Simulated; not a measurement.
Crystal: MnSe.

```xyz
2
Lattice="0.0000 2.7343 2.7343 2.7343 0.0000 2.7343 2.7343 2.7343 0.0000" Properties=species:S:1:pos:R:3 pbc="T T T"
Se    2.7343    2.7343    2.7343
Mn    0.0000    0.0000    0.0000
```

The cell is a database's computed one.

Base run:

* Program: an electronic-structure code
* Functional: PBEsol
* Potentials or basis: all-electron LAPW, non-relativistic
* Cutoff: 231 eV
* Density cutoff: 925 eV
* Basis error allowed: 0.001 eV/atom
* k mesh: 8 × 8 × 8
* Occupations: fermi-dirac, width 0.05 eV
* Spin: collinear spin, ferromagnetic start
* Starting moments: [0.0, 4.0] μB

Its results: pressure -5.7 GPa; net moment 4.69 μB per cell; site moments Se +0.13; Mn +4.39 μB.

**Question.** The run is repeated on the same cell with these changes: functional from PBEsol to LDA; potentials or basis from all-electron LAPW, non-relativistic to all-electron LAPW, scalar-relativistic. What comes out?

**Answer.** Pressure -9.2 GPa; net moment 4.65 μB per cell; site moments Se +0.14; Mn +4.34 μB.

Caveats: a cell with one magnetic atom can't hold antiferromagnetic order, which such compounds often take; relativity is left out, which matters for the heavier elements (some runs).

Not every run made on this cell is shown here.

Wall times with 2 atoms in the input: PBEsol band structure, 6 s on 2 threads of Intel Xeon 6975P-C (Granite Rapids); LDA band structure, 15 s on 2 threads of Arm Neoverse V1. This isn't a like-for-like benchmark. The hosts were shared, and the program was a development build.
